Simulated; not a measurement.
Crystal: SiS2.

```
S Si
1.0
    -2.77961    2.77961    4.33698
     2.77961   -2.77961    4.33698
     2.77961    2.77961   -4.33698
S Si
4 2
Direct
  0.65799 0.62500 0.53299
  0.37500 0.90799 0.03299
  0.87500 0.34201 0.96701
  0.09201 0.12500 0.46701
  0.00000 0.00000 0.00000
  0.75000 0.25000 0.50000
```

The cell comes from a database or a generator and needn't be the stable form of this composition.

Base run:

* Program: an electronic-structure code
* Functional: LDA
* Potentials or basis: all-electron LAPW, scalar-relativistic
* Cutoff: 251 eV (chosen from the basis error)
* Basis error allowed: 0.002 eV/atom
* k mesh: 7 × 7 × 7
* Occupations: fermi-dirac, width 0.05 eV
* Spin: no spin polarisation

Its results: band gap on the k mesh 3.05 eV, indirect (least direct gap 3.16 eV); pressure -1.6 GPa; largest force 0.059 eV/Å.

Question: The run is repeated on the same cell with these changes: functional from LDA to r2SCAN. What comes out?

Answer: Band gap on the k mesh 3.60 eV, indirect (least direct gap 3.71 eV); pressure 0.3 GPa; largest force 0.045 eV/Å.

r2SCAN gives the wider gap, since meta-GGAs in the generalised Kohn-Sham scheme recover part of the derivative discontinuity.

A k mesh can miss the band edges.

Wall time of the runs with 6 atoms in the input: LDA band structure, 49 s; r2SCAN band structure, 54 s. They ran on 4 threads of Intel Xeon at 2.5 GHz (Skylake/Cascade Lake). This isn't a like-for-like benchmark. The hosts were shared, so the times are rough. The program was a development build.
